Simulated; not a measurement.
BaSr2P2O8: a ladder of calculations

Cell of run 1: a computed structure from the Materials Project (it need not be an observed phase), taken as it stands.

```cif
data_BaSr2P2O8
_symmetry_space_group_name_H-M 'R-3m:H'
_symmetry_Int_Tables_number 166
_cell_length_a 5.5352
_cell_length_b 5.5352
_cell_length_c 20.4239
_cell_angle_alpha 90.000
_cell_angle_beta 90.000
_cell_angle_gamma 120.000
loop_
_atom_site_label
_atom_site_type_symbol
_atom_site_symmetry_multiplicity
_atom_site_Wyckoff_symbol
_atom_site_fract_x
_atom_site_fract_y
_atom_site_fract_z
Ba Ba 3 a 0.0000 0.0000 0.0000
Sr Sr 6 c 0.0000 0.0000 0.7907
P P 6 c 0.0000 0.0000 0.5900
O6 O 6 c 0.0000 0.0000 0.6661
O8 O 18 h 0.1533 0.8467 0.5639
```

One atom of each set is listed; the run and its k-mesh use a cell of 13 atoms with edges of 7.52, 7.52, 7.52 Å.

All runs are DFT with the program (plane waves and PAW, scalar-relativistic unless spin–orbit coupling is named, Γ-centred meshes, Fermi–Dirac smearing where given) in this cell.

Run 1: PBE, atoms as given; 420 eV, 5×5×5 k-points, smearing 0.02 eV.
Run 2: r2SCAN, atoms as given; 500 eV, 5×5×5 k-points, smearing 0.02 eV.
Run 3: PBE with spin–orbit coupling, atoms as given; 420 eV, 5×5×5 k-points, smearing 0.02 eV.

```json
{"run": "1", "Ba V_zz (η)": "-16.82 (0.00)", "Sr V_zz (η)": "-1.49 (0.00)", "O6 V_zz (η)": "8.79 (0.00)", "O8 V_zz (η)": "8.23 (0.45)"}
{"run": "2", "Ba V_zz (η)": "-17.81 (0.00)", "Sr V_zz (η)": "-1.67 (0.00)", "O6 V_zz (η)": "8.94 (0.00)", "O8 V_zz (η)": "8.49 (0.44)"}
{"run": "3", "Ba V_zz (η)": "?", "Sr V_zz (η)": "?", "O6 V_zz (η)": "?", "O8 V_zz (η)": "?"}
```

V_zz in 10²¹ V/m²; 4 of the 5 sets of like atoms are followed.

(1) Estimate the row of run 3.

## Answers

(1) Ba: -16.86 (0.00); Sr: -1.49 (0.00); O6: 8.79 (0.00); O8: 8.23 (0.45). It lies nearest to run 1, from whose tensors on these sites it differs by 0.04 at most (largest principal value of the difference, on Ba). Taken one at a time, the functional (r2SCAN with its higher cutoff) moves the tensors on these sites by up to 0.99 (largest principal value of the change, on Ba), spin–orbit coupling by 0.04 (Ba).

In run 2 the atoms aren't at the calculated equilibrium (largest force 0.53 eV/Å).

Timing: 3 timed runs behind this (inputs of 13 atoms) took 28 s to 3.3 min of wall time each, on one thread of Intel Xeon Platinum 8375C (Ice Lake). Launch command: `dft run input.yaml --threads 1 --pin off --max-ram 2560MiB --backend cpu --events-out ev --progress --plain --runs-dir out`. The hosts were shared, so the times are rough. The program was a development build.
